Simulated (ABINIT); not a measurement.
# YbSi2 (P1) in ABINIT: single point with PBEsol

Aim: the single point of YbSi2 with PBEsol.

All numbers are computed with ABINIT 10.8.3 (patched build); they aren't measurements. Logs are shortened: lines on timing, memory, paths and dates and some standing lists are left out, and cuts for length are marked. The log counts tension as positive stress, the text compression.

## (1) The cell of the first run

The typed cell holds 3 atoms: a = 3.771 Å, b = 3.771 Å, c = 4.098 Å, α = 90.00°, β = 90.00°, γ = 120.00°.

## (2) Single point, PBEsol, collinear spin, ferromagnetic start (atoms moved at random, drawn with an rms of 0.05 Å)

Contents of run.abi:

```
# Pseudopotentials
pp_dirpath "./"
pseudos "Yb.GGA_PBE-JTH.xml, Si.GGA_PBE-JTH.xml"

# Structure
acell 3*1.0
rprim
     7.1261572160     0.0000000000     0.0000000000
    -3.5630786080     6.1714331804     0.0000000000
     0.0000000000     0.0000000000     7.7440976587
ntypat 2
znucl 70 14
natom 3
typat 1 2 2
xred
    -0.0093450000    -0.0054670000     0.0030960000
     0.6843920000     0.3338940000     0.4958250000
     0.3286390000     0.6630780000     0.5067580000
chkprim 0
chksymtnons 0
tolsym 1.0e-6

# Plane-wave basis
ecut 20.0
pawecutdg 40.0
pawxcdev 0

# k points
kptopt 1
ngkpt 8 8 7
nshiftk 1
shiftk 0.0 0.0 0.0

# Exchange and correlation
ixc -116133

# Bands and occupations
nband 24
occopt 3
tsmear 0.05 eV

# Spin
nsppol 2
spinat
     0.0000000000     0.0000000000     1.0000000000
     0.0000000000     0.0000000000     0.0000000000
     0.0000000000     0.0000000000     0.0000000000

# SCF cycle
nstep 100
tolvrs 1.0e-9

# Output
iomode 3
prtwf 0
prtden 0
prteig 0
prtebands 0
```

Potentials or basis: JTH PAW PBE v2.0.

The run is started by

```bash
$ abinit run.abi > log 2>&1
```

run.abo:

```text
.Version 10.8.3 of ABINIT
 Symmetries : space group P1 (#  1); Bravais aP (primitive triclinic)
================================================================================
 Values of the parameters that define the memory need of the present run
     intxc =       0    ionmov =       0      iscf =      17    lmnmax =      32
     lnmax =       8     mgfft =      32  mpssoang =       4    mqgrid =    3001
     natom =       3  nloc_mem =       2    nspden =       2   nspinor =       1
    nsppol =       2      nsym =       1    n1xccc =       1    ntypat =       2
    occopt =       3   xclevel =       2
       mpw =        1472          nfft =       28800          nkpt =         226
 PAW method is used; the additional fine FFT grid is defined by:
   mgfftf=        48    nfftf =     97200
================================================================================
================================================================================

--------------------------------------------------------------------------------
------------- Echo of variables that govern the present computation ------------
--------------------------------------------------------------------------------
 -outvars: echo values of preprocessed input variables --------
            acell      1.0000000000E+00  1.0000000000E+00  1.0000000000E+00 Bohr
              amu      1.73040000E+02  2.80855000E+01
          chkprim           0
      chksymtnons           0
             ecut      2.00000000E+01 Hartree
                       outvar_i_n : Printing only first  50 k-points.
              ixc     -116133
                       outvar_i_n : Printing only first  50 k-points.
         kptrlatt        8    0    0      0    8    0      0    0    7
          kptrlen      5.42086836E+01
            natom           3
            nband          24
            ngfft          30      30      32
          ngfftdg          45      45      48
             nkpt         226
           nspden           2
           nsppol           2
            nstep         100
             nsym           1
           ntypat           2
                       prtocc : prtvol=0, do not print more k-points.
                       1.000000  1.000000  1.000000  1.000000  1.000000  1.000000
                       1.000000  1.000000  1.000000  1.000000  1.000000  1.000000
                       1.000000  1.000000  1.000000  1.000000  0.000000  0.000000
                       0.000000  0.000000  0.000000  0.000000  0.000000  0.000000
                       1.000000  1.000000  1.000000  1.000000  1.000000  1.000000
                       1.000000  1.000000  1.000000  1.000000  1.000000  1.000000
[... 192 lines left out ...]
                       1.000000  1.000000  1.000000  1.000000  0.000000  0.000000
                       0.000000  0.000000  0.000000  0.000000  0.000000  0.000000
                       prtocc : prtvol=0, do not print more k-points.
           occopt           3
        pawecutdg      4.00000000E+01 Hartree
         pawxcdev           0
           prtden           0
        prtebands           0
           prteig           0
            prtwf           0
            rprim      7.1261572160E+00  0.0000000000E+00  0.0000000000E+00
                      -3.5630786080E+00  6.1714331804E+00  0.0000000000E+00
                       0.0000000000E+00  0.0000000000E+00  7.7440976587E+00
          spgroup           1
           spinat      0.0000000000E+00  0.0000000000E+00  1.0000000000E+00
                       0.0000000000E+00  0.0000000000E+00  0.0000000000E+00
                       0.0000000000E+00  0.0000000000E+00  0.0000000000E+00
           tolsym      1.00000000E-06
           tolvrs      1.00000000E-09
           tsmear      1.83746611E-03 Hartree
            typat      1  2  2
           useylm           1
                       outvars : Printing only first  50 k-points.
           xangst     -2.4931966483E-02 -1.7854029076E-02  1.2687407991E-02
                       1.9512850937E+00  1.0904249468E+00  2.0318908486E+00
                      -1.0935899993E-02  2.1654680614E+00  2.0766942826E+00
            xcart     -4.7114588434E-02 -3.3739225197E-02  2.3975726351E-02
                       3.6873944206E+00  2.0606045103E+00  3.8397172216E+00
                      -2.0665855926E-02  4.0921415704E+00  3.9243834413E+00
             xred     -9.3450000000E-03 -5.4670000000E-03  3.0960000000E-03
                       6.8439200000E-01  3.3389400000E-01  4.9582500000E-01
                       3.2863900000E-01  6.6307800000E-01  5.0675800000E-01
            znucl       70.00000   14.00000

================================================================================

 chkinp: Checking input parameters for consistency.

================================================================================
[... 123 lines left out ...]
  Sum:                12.658800    12.658799     25.317599     0.000000
 Total magnetization (from the atomic spheres):                0.000000
 Total magnetization (exact up - dn):                         -0.000000

================================================================================

 ----iterations are completed or convergence reached----

 Mean square residual over all n,k,spin=   16.116E-09; max=  66.176E-06
 reduced coordinates (array xred) for    3 atoms
      -0.009345000000     -0.005467000000      0.003096000000
       0.684392000000      0.333894000000      0.495825000000
       0.328639000000      0.663078000000      0.506758000000
 rms dE/dt=  1.0823E-01; max dE/dt=  2.3905E-01; dE/dt below (all hartree)
    1      -0.042971821156      0.014510543689      0.010994842704
    2       0.239053254150     -0.068345253617      0.003804117396
    3      -0.195696450531      0.053830989272     -0.014585331163

 cartesian coordinates (angstrom) at end:
    1     -0.02493196648321    -0.01785402907579     0.01268740799137
    2      1.95128509368614     1.09042494681424     2.03189084861724
    3     -0.01093589999264     2.16546806137185     2.07669428258675

 cartesian forces (hartree/bohr) at end:
    1      0.00604816134947     0.00114046287288    -0.00141057532331
    2     -0.03352787756718    -0.00828307597905    -0.00048203262855
    3      0.02747971621771     0.00714261310617     0.00189260795186
 frms,max,avg= 1.5064914E-02 3.3527878E-02  -1.801E-05 -1.020E-05 -9.195E-06 h/b

 cartesian forces (eV/Angstrom) at end:
    1      0.31100896123128     0.05864495884346    -0.07253469950471
    2     -1.72407278376686    -0.42593289219529    -0.02478711436806
    3      1.41306382253558     0.36728793335182     0.09732181387276
 frms,max,avg= 7.7466901E-01 1.7240728E+00  -9.260E-04 -5.243E-04 -4.728E-04 e/A
 length scales=  1.000000000000  1.000000000000  1.000000000000 bohr
              =  0.529177210544  0.529177210544  0.529177210544 angstroms
 Fermi (or HOMO) energy (hartree) =   0.26305   Average Vxc (hartree)=  -0.41020
 Magnetization (Bohr magneton)=  2.68683799E-07
 Total spin up =  1.59999999E+01   Total spin down =  1.60000001E+01
 Eigenvalues (hartree) for nkpt= 226  k points, SPIN UP:
 kpt#   1, nband= 24, wtk=  0.00223, kpt=  0.0000  0.0000  0.0000 (reduced coord)
  -1.63764   -0.62338   -0.61343   -0.61308   -0.22517    0.13614    0.14616    0.15425
   0.19938    0.22897    0.22911    0.23139    0.23472    0.23489    0.24280    0.24400
   0.30312    0.31724    0.33562    0.40298    0.41046    0.43123    0.43450    0.43936
      occupation numbers for kpt#   1
   1.00000    1.00000    1.00000    1.00000    1.00000    1.00000    1.00000    1.00000
   1.00000    1.00000    1.00000    1.00000    1.00000    1.00000    0.99998    0.99997
   0.00000    0.00000    0.00000    0.00000    0.00000    0.00000    0.00000    0.00000
 prteigrs : prtvol=0 or 1, do not print more k-points.

 Eigenvalues (hartree) for nkpt= 226  k points, SPIN DOWN:
 kpt#   1, nband= 24, wtk=  0.00223, kpt=  0.0000  0.0000  0.0000 (reduced coord)
  -1.63764   -0.62338   -0.61343   -0.61308   -0.22517    0.13614    0.14616    0.15425
   0.19938    0.22897    0.22911    0.23139    0.23472    0.23489    0.24280    0.24400
   0.30312    0.31724    0.33562    0.40298    0.41046    0.43123    0.43450    0.43936
      occupation numbers for kpt#   1
   1.00000    1.00000    1.00000    1.00000    1.00000    1.00000    1.00000    1.00000
   1.00000    1.00000    1.00000    1.00000    1.00000    1.00000    0.99998    0.99997
   0.00000    0.00000    0.00000    0.00000    0.00000    0.00000    0.00000    0.00000
 prteigrs : prtvol=0 or 1, do not print more k-points.

--- !EnergyTerms
iteration_state     : {dtset: 1, }
comment             : Components of total free energy in Hartree
kinetic             :  1.42764331898154E+01
hartree             :  7.03118997638983E+01
xc                  : -9.65220979249661E+00
Ewald energy        : -1.44663042730561E+02
psp_core            :  9.79945927341456E+00
local_psp           : -1.46570614097187E+02
PAW spherical_terms : -4.93913594200625E+01
internal            : -2.55889433813179E+02
'-kT*entropy'       : -3.09160462302052E-04
total_energy        : -2.55889742973641E+02
total_energy_eV     : -6.96311463244055E+03
...

--- !EnergyTermsDC
iteration_state     : {dtset: 1, }
comment             : '"Double-counting" decomposition of free energy'
band_energy         : -3.14817585246966E+00
Ewald energy        : -1.44663042730561E+02
psp_core            :  9.79945927341456E+00
xc_dc               : -7.01116325690330E+01
PAW spherical_terms : -4.77660400347351E+01
internal            : -2.55889431913384E+02
'-kT*entropy'       : -3.09160462302052E-04
total_energy_dc     : -2.55889741073847E+02
total_energy_dc_eV  : -6.96311458074451E+03
...

--- !EnergyTermsWithPAWCore
iteration_state     : {dtset: 1, }
comment             : 'Components of total free energy, including PAW core contributions'
Total energy        : -1.46346012685344E+04
Total energy DC     : -1.46346012666346E+04
Total energy (eV)   : -3.98227787674012E+05
Total energy DC (eV): -3.98227787622316E+05
...

 Cartesian components of stress tensor (hartree/bohr^3)
  sigma(1 1)= -7.31243430E-04  sigma(3 2)= -1.04896365E-06
  sigma(2 2)= -6.56604542E-04  sigma(3 1)= -2.60505198E-06
  sigma(3 3)=  8.94260108E-05  sigma(2 1)= -1.63177147E-04

-Cartesian components of stress tensor (GPa)         [Pressure=  1.2734E+01 GPa]
- sigma(1 1)= -2.15139245E+01  sigma(3 2)= -3.08615762E-02
- sigma(2 2)= -1.93179726E+01  sigma(3 1)= -7.66432752E-02
- sigma(3 3)=  2.63100407E+00  sigma(2 1)= -4.80083742E+00

== END DATASET(S) ==============================================================
================================================================================

 -outvars: echo values of variables after computation  --------
            acell      1.0000000000E+00  1.0000000000E+00  1.0000000000E+00 Bohr
           etotal     -2.5588974107E+02
            fcart      6.0481613495E-03  1.1404628729E-03 -1.4105753233E-03
                      -3.3527877567E-02 -8.2830759791E-03 -4.8203262855E-04
                       2.7479716218E-02  7.1426131062E-03  1.8926079519E-03
            rprim      7.1261572160E+00  0.0000000000E+00  0.0000000000E+00
                      -3.5630786080E+00  6.1714331804E+00  0.0000000000E+00
                       0.0000000000E+00  0.0000000000E+00  7.7440976587E+00
           strten     -7.3124343032E-04 -6.5660454250E-04  8.9426010789E-05
                      -1.0489636529E-06 -2.6050519758E-06 -1.6317714726E-04
           xangst     -2.4931966483E-02 -1.7854029076E-02  1.2687407991E-02
                       1.9512850937E+00  1.0904249468E+00  2.0318908486E+00
                      -1.0935899993E-02  2.1654680614E+00  2.0766942826E+00
             xred     -9.3450000000E-03 -5.4670000000E-03  3.0960000000E-03
                       6.8439200000E-01  3.3389400000E-01  4.9582500000E-01
                       3.2863900000E-01  6.6307800000E-01  5.0675800000E-01
 Calculation completed.
```

Run time: 37 min. Hardware: 1 thread of AMD EPYC 7R43 (Zen 3), shared host; peak memory 0.55 GiB.

Results:

```
Free energy                                           : -6963.1146 eV
Pressure                                              : 12.7 GPa
Largest force                                         : 1.776 eV/Å
Band gap on the k mesh                                : none (metal or under the smearing width)
Net moment                                            : 0.00 μB per cell
Valence electrons inside the program's atomic spheres : Yb 21.97; Si 1.67, 1.68
```

Forces in eV/Å, atoms in the order of the input:
```
Yb   0.311  0.059 -0.073
Si  -1.724 -0.426 -0.025
Si   1.413  0.367  0.097
```

Stress tensor (GPa, compression positive):
```
21.51  4.80  0.08
 4.80 19.32  0.03
 0.08  0.03 -2.63
```

Levels at points of the mesh, in eV from the Fermi level:
Spin up:
```
           k point  band 12  band 13  band 14  band 15  band 16  band 17  band 18  band 19  band 20  band 21
(0.00, 0.00, 0.00)    -0.86    -0.77    -0.77    -0.55    -0.52     1.09     1.47     1.97     3.81     4.01
(0.50, 0.00, 0.00)    -0.69    -0.69    -0.67    -0.56    -0.51     0.82     2.17     2.46     3.54     5.37
(0.00, 0.50, 0.00)    -0.69    -0.69    -0.67    -0.56    -0.52     1.07     2.23     2.58     3.45     5.36
(0.50, 0.50, 0.00)    -0.70    -0.69    -0.67    -0.56    -0.52     1.22     2.23     2.66     3.41     5.35
```
Spin down:
```
           k point  band 13  band 14  band 15  band 16  band 17  band 18  band 19  band 20
(0.00, 0.00, 0.00)    -0.77    -0.77    -0.55    -0.52     1.09     1.47     1.97     3.81
(0.50, 0.00, 0.00)    -0.69    -0.67    -0.56    -0.51     0.82     2.17     2.46     3.54
(0.00, 0.50, 0.00)    -0.69    -0.67    -0.56    -0.52     1.07     2.23     2.58     3.45
(0.50, 0.50, 0.00)    -0.69    -0.67    -0.56    -0.52     1.22     2.23     2.66     3.41
```

Caveat: small starting moments can end in a higher magnetic state in this program; the PAW data sets were made with another functional, which shifts forces and pressure a little; spin-orbit coupling is left out, which moves the levels of the heavy elements; without U or exact exchange the f levels are misplaced, which can close gaps and shift moments and volumes. The state reached can hang on the start; a lower one may exist.
